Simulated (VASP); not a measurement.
Crystal: BaHg.

```
Hg Ba
1.0
     4.17876    0.00000    0.00000
     0.00000    4.17876    0.00000
     0.00000    0.00000    4.17876
Hg Ba
1 1
Cartesian
  2.0894 2.0894 2.0894
  0.0000 0.0000 0.0000
```

The cell comes from a database or a generator and needn't be the stable form of this composition.

Base run:

| Property | Result |
| --- | --- |
| Program | VASP 6.6.1 |
| Functional | TPSS |
| Potentials or basis | VASP PAW PBE potentials, release 64 (Hg, Ba_sv) |
| Cutoff | 520 eV |
| k mesh | 7 × 7 × 7 |
| Occupations | fermi-dirac, width 0.05 eV |
| Spin | no spin polarisation |

Its results: pressure -0.1 GPa.

Question: The run is repeated on the same cell with these changes: functional from TPSS to SCAN. What comes out?

Answer: Pressure -0.6 GPa.

Caveats: the PAW data sets were made with another functional, which shifts forces and pressure a little.

Wall times with 2 atoms in the input: TPSS band structure, 2.1 min; SCAN band structure, 3.4 min. They ran on one MPI rank of Intel Xeon Platinum 8559C (Emerald Rapids). This isn't a like-for-like benchmark. The hosts were shared with other jobs.
